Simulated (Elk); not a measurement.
**Bands of MnCl$_{2}$**

```
Mn Cl
1.0
     1.84300    1.06406    5.82333
    -1.84300    1.06406    5.82333
     0.00000   -2.12811    5.82333
Mn Cl
1 2
Direct
  0.00000 0.00000 0.00000
  0.25000 0.25000 0.25000
  0.75000 0.75000 0.75000
```

Atom numbers follow the list: Mn1, Cl2, Cl3.

The conventional cell has a = 3.686 Å, b = 3.686 Å, c = 17.470 Å, α = 90.00°, β = 90.00°, γ = 120.00°. Mn (atom 1) is surrounded by 6 Cl at 2.58 Å. Cl (atom 2) is surrounded by 3 Mn at 2.58 Å.

The cell comes from COD entry 9009130, which wasn't checked; take it as a given geometry. Its inner coordinates are ideal values, not refined ones.

Semilocal functionals without U often leave such compounds metallic or with too small a gap, and the real magnetic order may differ.

Runs of this kind can end on a higher state of the open shell or of the magnetic order, so this needn't be the ground state of the method.

Computed with DFT, PBE, all-electron APW+lo, Dirac cores, scalar-relativistic bands (Elk 11.2.3 with local patches).

Sampling and basis: a Γ-centred 9×9×9 k mesh, Fermi–Dirac smearing of 0.0544 eV, R·Kmax = 8 on the mean sphere radius, lmax = 10, spin-polarised from start moments Mn1 up, ending with a cell moment of 5.00 μB; Elk's stock basis has no local orbital for empty d or f shells, so empty levels can lie too high; no run of a second program bears this one out, and levels, gaps and moments can depend on Elk's basis and start.

Points in fractions of the reciprocal vectors of this cell: Γ (0, 0, 0), T (0.5, 0.5, 0.5), H2 (0.811, 0.189, 0.5), H0 (0.5, -0.189, 0.189), L (0.5, 0, 0), S0 (0.344, -0.344, 0), S2 (0.656, 0, 0.344), F (0.5, 0, 0.5). The path joins them by straight lines in the order Γ–T–H2–H0–L–Γ–S0–S2–F; legs that retrace an earlier one aren't tabulated. Energies are in eV from the top of the valence band.

Q: List the spin-up levels at S0 between -20 and 10 eV.

A: -14.50, -14.48, -4.58, -4.24, -4.15, -3.62, -3.31, -2.99, -1.87, -1.58, -1.57, -0.40, -0.31, 5.43, 7.20, 7.51, 9.18, 9.43.

Q: List the spin-up levels at F between -20 and 10 eV.

A: -14.59, -14.47, -5.21, -4.41, -3.57, -3.30, -2.85, -2.61, -2.11, -1.80, -1.64, -0.04, 0.00, 4.39, 5.60, 7.88, 8.84, 9.13.

Q: List the spin-up levels at Γ between -20 and 10 eV.

A: -15.28, -14.51, -5.09, -3.72 (×2), -2.06 (×2), -1.81 (×2), -1.71, -1.57, -0.10 (×2), 3.33, 5.37, 8.67 (×2).

Q: What is the band gap?

A: 1.67 eV, direct at F (0.5, 0, 0.5).

Q: What is the character of the state at the top of the valence band on the path?

A: Mn d 53 %, Cl p 38 % inside the spheres, with 9 % between them (or in higher l).

Q: What is the character of the state at the bottom of the conduction band on the path?

A: Mn d 73 %, Cl d 3 %, Cl p 2 % inside the spheres, with 22 % between them (or in higher l).

Kohn–Sham gaps of semilocal functionals usually fall short of measured ones.

Time and hardware: the Elk run behind this (3 atoms in its input) needed 11 min (wall time) on one thread (processor not recorded).
